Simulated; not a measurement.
# TePd: the effect of functional

TePd:

```
Te Pd
1.0
     4.20674    0.00000    0.00000
    -2.10337    3.64314    0.00000
     0.00000    0.00000    5.74654
Te Pd
2 2
Cartesian
  2.1034 1.2144 4.3099
  0.0000 2.4288 1.4366
  0.0000 0.0000 2.8733
  0.0000 0.0000 0.0000
```

The cell isn't the ideal one: volume scaled by 1.04.

Alike in all runs:

```yaml
Program: an electronic-structure code
Task: single point
Potentials_or_basis: all-electron LAPW, scalar-relativistic
Cutoff: 230 eV (chosen from the basis error)
Basis_error_allowed: 0.002 eV/atom
k_mesh: 7 × 7 × 5
Occupations: fermi-dirac, width 0.05 eV
Spin: no spin polarisation
```

Problem. One run gave: pressure -1.2 GPa. Which functional did it use?
A. LDA
B. PBEsol
C. r2SCAN

Solution. C.

| functional | pressure (GPa) |
| --- | --- |
| LDA | -7.2 |
| PBEsol | -4.7 |
| r2SCAN | -1.2 |

Timing: 3 timed runs behind this (inputs of 4 atoms) took 13 to 17 s of wall time each, on 2 threads of Arm Neoverse V1. The hosts were shared, so the times are rough. The program was a development build.
